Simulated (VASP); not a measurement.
Crystal: GdCd.

```xyz
2
Lattice="3.7596 0.0000 0.0000 0.0000 3.7596 0.0000 0.0000 0.0000 3.7596" Properties=species:S:1:pos:R:3 pbc="T T T"
Gd    1.8798    1.8798    1.8798
Cd    0.0000    0.0000    0.0000
```

The cell comes from a database or a generator and needn't be the stable form of this composition.

* Program: VASP 6.6.1
* Task: relaxation of cell and atoms
* Functional: r2SCAN
* Dispersion: D3(BJ)
* Potentials or basis: VASP PAW PBE potentials, release 64 (Gd, Cd)
* Cutoff: 600 eV
* k mesh: 7 × 7 × 7
* Occupations: methfessel-paxton, width 0.1 eV
* Spin: collinear spin, ferromagnetic start
* Starting moments: [7.0, 0.0] μB

At the start: pressure -1.3 GPa; volume 26.57 Å³/atom.

Task: How do energy, volume and symmetry change on relaxing?

Result: Over 3 steps the energy falls by 2.8 meV/atom and the volume is 25.92 Å³/atom (-2.4 %); space group Pm-3m (No. 221, to 0.05 Å); moment 7.65 μB per cell.

The path:
```tsv
step	energy change (eV)	largest force (eV/Å)	pressure (GPa)	volume (Å³)
1	0.0000	0.0000	-1.32	53.14
2	-0.0051	0.0000	0.49	51.47
3	-0.0057	0.0000	0.00	51.85
```

Final structure:
```xyz
2
Lattice="3.7289 0.0000 0.0000 0.0000 3.7289 0.0000 0.0000 0.0000 3.7289" Properties=species:S:1:pos:R:3 pbc="T T T"
Gd    1.8645    1.8645    1.8645
Cd    0.0000    0.0000    0.0000
```

Caveat: the PAW data sets were made with another functional, which shifts forces and pressure a little; without U or exact exchange the f levels are misplaced, which can shift volumes; pairwise dispersion overbinds metals, which lowers pressure and volume.

Timing: the r2SCAN+D3(BJ) cell relaxation behind this (2 atoms in its input) took 16 min (wall time) on one MPI rank of Intel Xeon Platinum 8259CL (Skylake/Cascade Lake). Command: `mpirun -np 1 vasp_std > vasp.out`. The host was shared with other jobs.
